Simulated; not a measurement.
SnIr under changes of volume

One of the cells (19.055 Å³/atom); the others are scaled copies at fixed shape and fractional positions:

```
Ir Sn
1.0
     3.98000    0.00000    0.00000
    -1.99000    3.44678    0.00000
     0.00000    0.00000    5.55600
Ir Sn
2 2
Cartesian
  0.0000 0.0000 2.7780
  0.0000 0.0000 0.0000
  1.9900 1.1489 4.1670
  0.0000 2.2979 1.3890
```

- Program: an electronic-structure code
- Functional: PBEsol
- Potentials or basis: built-in PAW
- Cutoff: 420 eV (not typed: the program's choice for these potentials)
- k mesh: 8 × 8 × 5
- Occupations: fermi-dirac, width 0.05 eV
- Spin: no spin polarisation

```tsv
volume (Å³/atom)	energy over the lowest point (meV/atom)	pressure (GPa)
17.911	?	?
18.292	25.72	9.7
18.673	7.97	5.3
19.055	0.00	1.5
19.436	0.74	-2.0
19.817	9.22	-5.1
20.198	24.57	-7.8
```

What does the run at 17.911 Å³/atom give?

Energy over the lowest point 54.52 meV/atom; pressure 14.6 GPa.

Worked out: A Birch-Murnaghan fit of order 3 (a polynomial in V^(-2/3)) to the other rows has its minimum at 19.21 Å³/atom with B0 = V·E''(V) = 176 GPa and B' = 4.9 at fixed shape and positions, which overstates the stiffness. It gives 54.47 meV/atom at 17.911 Å³/atom, against the run's 54.52, and -dE/dV = 14.6 GPa, against 14.6.

Energies are extrapolated to zero smearing.

Caveats: the PAW data sets come from PBE, with cores solved anew for the run's functional, which leaves a small shift of forces and pressure.

Timing: 7 timed runs behind this (PBEsol single point; inputs of 4 atoms) needed 3.3 to 4.9 s of wall time each (median 3.6 s), on one thread of Intel Xeon at 2.3 GHz. Launch command: `dft run input.yaml --threads 1 --pin off --max-ram 3584MiB --backend cpu --events-out ev --progress --plain --runs-dir out`. The hosts were shared with other jobs. The program was a development build.
